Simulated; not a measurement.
# LaP (Fm-3m): reference runs

Reference runs on LaP: the cell as given and a disturbed copy.

Program: an electronic-structure code. These are calculated values, not measurements. Logs are shortened: lines on timing, memory, paths and dates and some standing lists are left out, and cuts for length are marked.

**1. The structure**

Symmetry: Fm-3m, No. 225, cubic system. Conventional cell: a = 6.025 Å, b = 6.025 Å, c = 6.025 Å, α = 90.00°, β = 90.00°, γ = 90.00°. La (site symmetry m-3m) has 6 P at 3.01 Å as nearest neighbours. P (site symmetry m-3m) is surrounded by 6 La at 3.01 Å.

**2. Single point, PBE**

Input file input.yaml:

```yaml
crystal:
  lattice:
    - [0.0, 3.0125, 3.0125]
    - [3.0125, 0.0, 3.0125]
    - [3.0125, 3.0125, 0.0]
  atoms:
    - { symbol: La, position: [0.0, 0.0, 0.0] }
    - { symbol: P, position: [0.5, 0.5, 0.5] }
kpoints:
  mp_grid: { grid: [8, 8, 8] }
scf:
  occupations: { method: fermi_dirac, width: 0.05 }
hamiltonian:
  xc: pbe
  pseudopotentials: { kind: all_electron, lapw: { basis_error: 0.001 } }
output:
  forces: true
  stress: true
  eigenvalues: true
  populations: true
```

Potentials or basis: all-electron LAPW, scalar-relativistic.

Launch:

```bash
$ dft run input.yaml --threads 2 --pin off --max-ram 6144MiB --backend cpu --events-out ev --progress --plain --runs-dir out
```

Output:

```text
Warning: RAYON_NUM_THREADS=2 ignored (pool sized by the plan → 2); use --threads N
La: projections on atomic orbitals take those of the free atom 1s2 2s2 2p6 3s2 3p6 3d10 4s2 4p6 4d10 4f0 5s2 5p6 5d1 6s2, of charge +0.00 (hamiltonian.pseudopotentials.projection_atoms)
P: projections on atomic orbitals take those of the free atom 1s2 2s2 2p6 3s2 3p3, of charge +0.00 (hamiltonian.pseudopotentials.projection_atoms)
LAPW: plane waves up to 6.313 Å⁻¹, error target 1.0e-3 eV per atom; small_component_spin mean_spin; P in spheres of 1.350 Å, 13 of its electrons in bands, Dirac shells []; La in spheres of 1.662 Å, 29 of its electrons in bands, Dirac shells [] (how accurate: hamiltonian.pseudopotentials.lapw.basis_error, Limitations)
Engine: dft, aarch64-unknown-linux-gnu
Pseudopotentials: kind: all_electron
Pseudopotential: La, LAPW, valence charge 29, lapw/all_electron/scalar/gaussian/La, Koelling and Harmon's equation, gaussian nucleus
Pseudopotential: P, LAPW, valence charge 13, lapw/all_electron/scalar/gaussian/P, Koelling and Harmon's equation, gaussian nucleus
Functional definition: PBE
  parameter kappa = 0.804
  parameter beta = 0.06672455060314922
  exchange = pbe_x(kappa = kappa, mu = beta*pi^2/3)
  correlation = pbe_c(beta = beta)
Crystal: 2 atoms, lattice volume = 54.678 Å³
Basis set: ecut = 151.86149868828932 eV, 259 PW (Γ), exchange–correlation at level 2
Bands: 26, of which v1, the nominal top of the filled ones, is band 21 counted from 1 (20 counted from 0)
Symmetry: 48 space group operations
Space group: Fm-3m (ITA 225), of the structure as read, at distance tolerance 3.8e-5 Å
k-points: 29 of 512
Non-local potential: La, projectors of the file, none
Non-local potential: P, projectors of the file, none
Initial density: superposition of atomic densities (chi_scale 0.1, normalization cell, long waves kept (reshape's long-wave potential 0.00 eV rms))
Initial wavefunctions: plane waves of lowest kinetic energy (no species holds an atomic orbital)
Functional: x = pbe(κ = 0.804, μ = 0.2195149727645171), c = pbe(β = 0.06672455060314922)
iter 1 solved again at ethr=3.06e-3 eV; its pass at ethr=1.00e-1 eV (dr2=1.29e0 eV) is discarded
SCF iter   1: F=—  HF=-240420.672281 eV  |F-HF|=—  |Δ(HF+E_count)|=         —  Δρ=3.21e-2  dr2=1.29e0  ethr=3.06e-3  ⟨swp⟩=2.0  Hψ=4914  notcnv=0
preconditioner: auto → none  [insulator: Δε(μ)=0.408 eV  Ē_g=11.309 eV  σ=0.050 eV  W_gap=0.97  n_scr=14 (ndim 8)  ℏωp=18.8 eV  f_vac=0.000  D(μ)=0.01/eV (n_scr^D=0)  ε∞_Penn≈3.8]
iter 2 solved again at ethr=2.02e-4 eV; its pass at ethr=3.06e-3 eV (dr2=8.49e-2 eV) is discarded
SCF iter   2: F=—  HF=-240420.429589 eV  |F-HF|=—  |Δ(HF+E_count)|=   2.43e-1  Δρ=1.00e-2  dr2=8.49e-2  ethr=2.02e-4  ⟨swp⟩=2.0  Hψ=4148  notcnv=0
SCF iter   3: F=—  HF=-240420.358181 eV  |F-HF|=—  |Δ(HF+E_count)|=   7.14e-2  Δρ=5.75e-3  dr2=3.25e-2  ethr=2.02e-4  ⟨swp⟩=3.0  Hψ=2713  notcnv=0
SCF iter   4: F=—  HF=-240420.360352 eV  |F-HF|=—  |Δ(HF+E_count)|=         —  Δρ=1.42e-3  dr2=1.53e-3  ethr=7.74e-5  ⟨swp⟩=2.0  Hψ=2437  notcnv=0
the basis was enlarged: its passes take 378.4 KiB over the memory plan, 2 of 2 planned eigensolver slots
SCF iter   5: F=—  HF=-240420.360697 eV  |F-HF|=—  |Δ(HF+E_count)|=   3.45e-4  Δρ=1.77e-4  dr2=1.56e-5  ethr=3.65e-6  ⟨swp⟩=2.1  Hψ=2470  notcnv=0
SCF iter   6: F=—  HF=-240420.360714 eV  |F-HF|=—  |Δ(HF+E_count)|=   1.74e-5  Δρ=2.77e-5  dr2=3.21e-7  ethr=3.72e-8  ⟨swp⟩=3.0  Hψ=2560  notcnv=0
SCF iter   7: F=-240420.360715 eV  HF=-240420.360715 eV  |F-HF|=2.10e-8  |Δ(HF+E_count)|=   8.40e-7  Δρ=4.73e-6  dr2=7.74e-9  ethr=7.64e-10  ⟨swp⟩=3.0  Hψ=2594  notcnv=0
SCF 1 converged in 7 iterations: F = -240420.360715 eV  dr2 = 7.74e-9
SCF converged after 7 iterations
Free energy (F): -240420.360715 eV
Harris-Foulkes:  -240420.360715 eV  (|F-HF|=2.10e-8)
Internal energy: -240420.358543 eV  (E = F + TS)
E sigma→0 (E₀):  -240420.359629 eV
Entropy (-TS):   -0.002172 eV (-1.086 meV/atom)
Fermi energy:    11.408094 eV
--- Per-component energies (eV) ---
  E_band       = -3368.813032
  E_kinetic    = 256174.590360
  E_xc         = -6182.687079
  E_electrostatic = -490412.261824  (all electrons and nuclei)
  E_smearing   = -0.002172  (= −TS)
  E_closure    = 0.000000  (closes the sum)
  E_atoms      = -240406.980685  (free atoms, spherical and without spin; not in F)
  Σ components = -240420.360715   (vs F -240420.360715, Δ=0.00e0)
  Basis errors (estimates in eV, not in F): energy 3.7e-4 per atom: plane waves 3.3e-4 (1.9e-4 summed), levels above the bands 1.2e-25, relativity 1.7e-8, radial functions 4.1e-5, core shells 4.7e-12; eigenvalues (radial functions only) 1.8e-6; not estimated: angular momenta, meshes, grids; target (lapw.basis_error) 1.0e-3; muffin-tin radii P 1.350 Å, La 1.662 Å
--- Forces (eV/Å), atoms counted from 1 ---
  atom   1  La    -0.00000000     0.00000000    -0.00000000
  atom   2  P      0.00000000    -0.00000000    -0.00000000
  max |Σ_I F_I| component: 1.12e-30 eV/Å
--- Stress (GPa, compression-positive) ---
        1.064540       0.000000       0.000000
        0.000000       1.064540       0.000000
        0.000000       0.000000       1.064540
  P = ⅓ Tr σ = 1.0645 GPa (10.645 kbar)
--- Band table (eV; the first three rows and the last of 29) ---
  k-point 0: bands = ["-247.1365", "-180.7197", "-180.7197", "-180.7197", "-155.1590", "-105.6327", "-105.6327", "-105.6327", "-84.7193", "-84.7193", "-84.7193", "-84.6986", "-84.6986", "-20.3638", "-3.8861", "-3.8861", "-3.8861", "2.2158", "11.4715", "11.4715", "11.4715", "13.1795", "13.1795", "13.1795", "14.0150", "14.0247"]
  k-point 1: bands = ["-247.1365", "-180.7197", "-180.7197", "-180.7197", "-155.1590", "-105.6327", "-105.6327", "-105.6327", "-84.7193", "-84.7193", "-84.7193", "-84.6986", "-84.6986", "-20.3567", "-3.9999", "-3.8936", "-3.8936", "2.4238", "10.8019", "11.0471", "11.0471", "13.1770", "13.3839", "13.3839", "14.2117", "14.2357"]
  k-point 2: bands = ["-247.1365", "-180.7197", "-180.7197", "-180.7197", "-155.1590", "-105.6327", "-105.6327", "-105.6327", "-84.7193", "-84.7193", "-84.7193", "-84.6986", "-84.6986", "-20.3396", "-4.2540", "-3.9117", "-3.9117", "2.9297", "9.6442", "10.3663", "10.3663", "13.3062", "13.8074", "13.8074", "14.3752", "14.3752"]
  k-point 28: bands = ["-247.1365", "-180.7197", "-180.7197", "-180.7197", "-155.1590", "-105.6327", "-105.6327", "-105.6327", "-84.7193", "-84.7193", "-84.7193", "-84.6986", "-84.6986", "-20.2998", "-4.2374", "-4.2374", "-4.1394", "2.9932", "9.7154", "10.4086", "10.4086", "13.6014", "13.6014", "14.3541", "14.3541", "14.4099"]
--- Löwdin populations: 2 sites ---
  site symbol       q [e]
     0     La     56.5274
     1      P     15.4464
  spilling = 0.000365 (of n_electrons = 72.000000)
```

Wall time 3.4 s (2 threads of Arm Neoverse V1, shared host); peak memory 0.26 GiB.

What came out:

```yaml
Free_energy: -240420.3607 eV
Pressure: 1.1 GPa
Band_gap_on_the_k_mesh: none (metal or under the smearing width)
Loewdin_charges: La +0.47; P -0.45 e
```

**3. Equation of state, PBE**

Potentials or basis: all-electron LAPW, scalar-relativistic.

No new run: the results of the series are fitted here.

What came out:

```
Equilibrium volume                      : 27.74 Å³/atom
Bulk modulus                            : 72 GPa
Pressure derivative of the bulk modulus : 3.8
```

Energy against volume, from the lowest point:
```csv
volume (Å³/atom),energy (meV/atom)
25.699,37.76
26.245,19.47
26.792,7.43
27.339,1.11
27.886,0.00
28.432,3.62
28.979,11.51
```

The run has no spin-orbit coupling, so splittings on La are missing. PBE usually gives volumes a little too large and moduli too small.

**4. Single point, PBE (atoms moved at random, drawn with an rms of 0.05 Å)**

input.yaml, as its differences from that of step 2:

```diff
@@ -6,4 +6,4 @@
   atoms:
-    - { symbol: La, position: [0.0, 0.0, 0.0] }
-    - { symbol: P, position: [0.5, 0.5, 0.5] }
+    - { symbol: La, position: [0.011332, -0.006306, -0.002604] }
+    - { symbol: P, position: [0.48701, 0.499904, 0.50433] }
 kpoints:
```

Potentials or basis: all-electron LAPW, scalar-relativistic.

Launch:

```bash
$ dft run input.yaml --threads 2 --pin off --max-ram 6144MiB --backend cpu --events-out ev --progress --plain --runs-dir out
```

Output:

```text
Warning: RAYON_NUM_THREADS=2 ignored (pool sized by the plan → 2); use --threads N
La: projections on atomic orbitals take those of the free atom 1s2 2s2 2p6 3s2 3p6 3d10 4s2 4p6 4d10 4f0 5s2 5p6 5d1 6s2, of charge +0.00 (hamiltonian.pseudopotentials.projection_atoms)
P: projections on atomic orbitals take those of the free atom 1s2 2s2 2p6 3s2 3p3, of charge +0.00 (hamiltonian.pseudopotentials.projection_atoms)
LAPW: plane waves up to 6.418 Å⁻¹, error target 1.0e-3 eV per atom; small_component_spin mean_spin; P in spheres of 1.326 Å, 13 of its electrons in bands, Dirac shells []; La in spheres of 1.632 Å, 29 of its electrons in bands, Dirac shells [] (how accurate: hamiltonian.pseudopotentials.lapw.basis_error, Limitations)
[... 9 set-up lines as earlier in the session ...]
Crystal: 2 atoms, lattice volume = 54.678 Å³
Basis set: ecut = 156.91718375406438 eV, 259 PW (Γ), exchange–correlation at level 2
Bands: 26, of which v1, the nominal top of the filled ones, is band 21 counted from 1 (20 counted from 0)
Symmetry: 1 space group operations
Space group: P1 (ITA 1), of the structure as read, at distance tolerance 3.8e-5 Å
k-points: 260 of 512 (time reversal used)
[... 5 set-up lines as earlier in the session ...]
iter 1 solved again at ethr=3.12e-3 eV; its pass at ethr=1.00e-1 eV (dr2=1.31e0 eV) is discarded
SCF iter   1: F=—  HF=-240420.667421 eV  |F-HF|=—  |Δ(HF+E_count)|=         —  Δρ=3.23e-2  dr2=1.31e0  ethr=3.12e-3  ⟨swp⟩=2.0  Hψ=43956  notcnv=0
preconditioner: auto → none  [insulator: Δε(μ)=0.526 eV  Ē_g=11.311 eV  σ=0.050 eV  W_gap=0.99  n_scr=14 (ndim 8)  ℏωp=18.8 eV  f_vac=0.000  D(μ)=0.00/eV (n_scr^D=0)  ε∞_Penn≈3.8]
iter 2 solved again at ethr=2.10e-4 eV; its pass at ethr=3.12e-3 eV (dr2=8.80e-2 eV) is discarded
SCF iter   2: F=—  HF=-240420.419037 eV  |F-HF|=—  |Δ(HF+E_count)|=   2.48e-1  Δρ=1.03e-2  dr2=8.80e-2  ethr=2.10e-4  ⟨swp⟩=2.0  Hψ=38115  notcnv=0
SCF iter   3: F=—  HF=-240420.349806 eV  |F-HF|=—  |Δ(HF+E_count)|=   6.92e-2  Δρ=5.71e-3  dr2=3.14e-2  ethr=2.10e-4  ⟨swp⟩=3.0  Hψ=24208  notcnv=0
SCF iter   4: F=—  HF=-240420.352029 eV  |F-HF|=—  |Δ(HF+E_count)|=         —  Δρ=1.47e-3  dr2=1.60e-3  ethr=7.48e-5  ⟨swp⟩=2.0  Hψ=21849  notcnv=0
the basis was enlarged: its passes take 291.8 KiB over the memory plan, 2 of 2 planned eigensolver slots
SCF iter   5: F=—  HF=-240420.352403 eV  |F-HF|=—  |Δ(HF+E_count)|=   3.74e-4  Δρ=1.90e-4  dr2=1.84e-5  ethr=3.80e-6  ⟨swp⟩=2.0  Hψ=22112  notcnv=0
SCF iter   6: F=—  HF=-240420.352421 eV  |F-HF|=—  |Δ(HF+E_count)|=   1.78e-5  Δρ=4.16e-5  dr2=1.16e-6  ethr=4.38e-8  ⟨swp⟩=3.0  Hψ=22898  notcnv=0
SCF iter   7: F=—  HF=-240420.352421 eV  |F-HF|=—  |Δ(HF+E_count)|=   4.61e-7  Δρ=1.27e-5  dr2=6.33e-8  ethr=2.76e-9  ⟨swp⟩=3.0  Hψ=22892  notcnv=0
SCF iter   8: F=-240420.352421 eV  HF=-240420.352421 eV  |F-HF|=5.15e-9  |Δ(HF+E_count)|=   1.51e-7  Δρ=2.80e-6  dr2=3.61e-9  ethr=1.51e-10  ⟨swp⟩=3.0  Hψ=23395  notcnv=0
SCF 1 converged in 8 iterations: F = -240420.352421 eV  dr2 = 3.61e-9
SCF converged after 8 iterations
Free energy (F): -240420.352421 eV
Harris-Foulkes:  -240420.352421 eV  (|F-HF|=5.15e-9)
Internal energy: -240420.351104 eV  (E = F + TS)
E sigma→0 (E₀):  -240420.351763 eV
Entropy (-TS):   -0.001318 eV (-0.659 meV/atom)
Fermi energy:    11.471702 eV
--- Per-component energies (eV) ---
  E_band       = -3368.709411
  E_kinetic    = 256174.674882
  E_xc         = -6182.716090
  E_electrostatic = -490412.309896  (all electrons and nuclei)
  E_smearing   = -0.001318  (= −TS)
  E_closure    = 0.000000  (closes the sum)
  E_atoms      = -240406.980685  (free atoms, spherical and without spin; not in F)
  Σ components = -240420.352421   (vs F -240420.352421, Δ=0.00e0)
  Basis errors (estimates in eV, not in F): energy 4.0e-4 per atom: plane waves 3.6e-4 (2.0e-4 summed), levels above the bands 3.6e-25, relativity 4.9e-8, radial functions 4.2e-5, core shells 1.4e-10; eigenvalues (radial functions only) 1.2e-6; not estimated: angular momenta, meshes, grids; target (lapw.basis_error) 1.0e-3; muffin-tin radii P 1.326 Å, La 1.632 Å
--- Forces (eV/Å), atoms counted from 1 ---
  atom   1  La     0.09261382    -0.12476305    -0.13036678
  atom   2  P     -0.09261064     0.12475868     0.13036210
  max |Σ_I F_I| component: 4.68e-6 eV/Å
--- Stress (GPa, compression-positive) ---
        1.078918       0.054990       0.057040
        0.054990       1.183214      -0.073781
        0.057040      -0.073781       1.203471
  P = ⅓ Tr σ = 1.1552 GPa (11.552 kbar)
--- Band table (eV; the first three rows and the last of 260) ---
  k-point 0: bands = ["-247.1313", "-180.7152", "-180.7144", "-180.7141", "-155.1569", "-105.6317", "-105.6300", "-105.6296", "-84.7148", "-84.7141", "-84.7141", "-84.6938", "-84.6936", "-20.3615", "-3.8865", "-3.8860", "-3.8853", "2.2184", "11.4352", "11.4455", "11.4476", "13.1826", "13.1897", "13.2166", "14.0185", "14.0326"]
  k-point 1: bands = ["-247.1313", "-180.7152", "-180.7144", "-180.7141", "-155.1569", "-105.6317", "-105.6300", "-105.6296", "-84.7148", "-84.7141", "-84.7141", "-84.6938", "-84.6936", "-20.3544", "-4.0004", "-3.8935", "-3.8931", "2.4264", "10.7522", "11.0350", "11.0757", "13.1678", "13.3796", "13.3953", "14.2080", "14.2407"]
  k-point 2: bands = ["-247.1313", "-180.7152", "-180.7144", "-180.7141", "-155.1569", "-105.6317", "-105.6300", "-105.6296", "-84.7148", "-84.7141", "-84.7141", "-84.6938", "-84.6936", "-20.3373", "-4.2551", "-3.9117", "-3.9112", "2.9321", "9.6291", "10.3651", "10.3839", "13.2980", "13.8011", "13.8082", "14.3739", "14.3787"]
  k-point 259: bands = ["-247.1313", "-180.7152", "-180.7144", "-180.7141", "-155.1569", "-105.6317", "-105.6300", "-105.6296", "-84.7148", "-84.7141", "-84.7141", "-84.6938", "-84.6936", "-20.3128", "-4.5764", "-3.9373", "-3.9363", "3.7030", "8.3421", "9.7168", "9.7221", "13.8688", "14.1508", "14.1532", "14.4277", "14.4309"]
--- Löwdin populations: 2 sites ---
  site symbol       q [e]
     0     La     56.5295
     1      P     15.4443
  spilling = 0.000364 (of n_electrons = 72.000000)
```

populations.tsv:

```text
# site	symbol	l	j	q
# orbitals = lowdin
# n_electrons = 72.000000
# spilling = 0.000364
# projection_atom_La: 1s2 2s2 2p6 3s2 3p6 3d10 4s2 4p6 4d10 4f0 5s2 5p6 5d1 6s2
# projection_atom_P: 1s2 2s2 2p6 3s2 3p3
0	La	0_1S	-	2.000000
0	La	0_2S	-	1.999984
0	La	0_3S	-	1.999778
0	La	0_4S	-	1.997483
0	La	0_5S	-	1.958391
0	La	0_6S	-	0.427746
0	La	1_2P	-	6.000000
0	La	1_3P	-	5.999998
0	La	1_4P	-	5.999826
0	La	1_5P	-	5.973656
0	La	2_3D	-	10.000000
0	La	2_4D	-	9.999886
0	La	2_5D	-	1.995501
0	La	3_4F	-	0.177216
1	P	0_1S	-	1.999859
1	P	0_2S	-	1.989549
1	P	0_3S	-	1.532547
1	P	1_2P	-	5.998598
1	P	1_3P	-	3.923769
```

Run time: 43 s. Hardware: 2 threads of Arm Neoverse V1, shared host; peak memory 0.55 GiB.

Results:

```
Free energy            : -240420.3524 eV
Pressure               : 1.2 GPa
Largest force          : 0.203 eV/Å
Band gap on the k mesh : 0.05 eV, indirect (least direct gap 0.24 eV)
Loewdin charges        : La +0.47; P -0.44 e
```

Forces on the atoms (eV/Å):
```
La   0.093 -0.125 -0.130
P   -0.093  0.125  0.130
```

Levels at points of the mesh, in eV from the valence-band top:
```tsv
k point	band 19	band 20	band 21	band 22	band 23	band 24
(0.00, 0.00, 0.00)	-0.01	0.00	0.00	1.74	1.74	1.77
(0.00, 0.00, -0.50)	-3.11	-1.73	-1.72	2.42	2.70	2.71
(0.00, -0.50, 0.00)	-3.11	-1.73	-1.72	2.42	2.70	2.71
(0.00, -0.50, -0.50)	-0.95	-0.41	-0.19	0.09	2.84	2.88
(-0.50, 0.00, 0.00)	-3.11	-1.74	-1.74	2.42	2.71	2.71
(-0.50, 0.00, -0.50)	-0.95	-0.38	-0.18	0.06	2.84	2.88
(-0.50, -0.50, 0.00)	-0.95	-0.38	-0.18	0.05	2.84	2.88
(-0.50, -0.50, -0.50)	-3.11	-1.73	-1.73	2.42	2.70	2.71
```

Caveat: spin-orbit coupling is left out, which moves the levels of the heavy elements. A k mesh can miss the band edges.

**5. Overview**

```csv
task,cell,cutoff (eV),basis error allowed,gap on the mesh (eV),pressure (GPa)
single point,as given,152,0.001 eV/atom,none,1.1
equation of state,as given,-,0.0005 eV/atom,-,-
single point,"atoms moved at random, drawn with an rms of 0.05 Å",157,0.001 eV/atom,0.05,1.2
```

Alike in all rows: level PBE; potentials or basis all-electron LAPW, scalar-relativistic; no spin polarisation; k mesh 8 × 8 × 8; smearing fermi-dirac 0.05 eV.

Caveats: spin-orbit coupling is left out, which moves the levels of the heavy elements (some runs).

Compare energies only between runs with the same functional and basis.
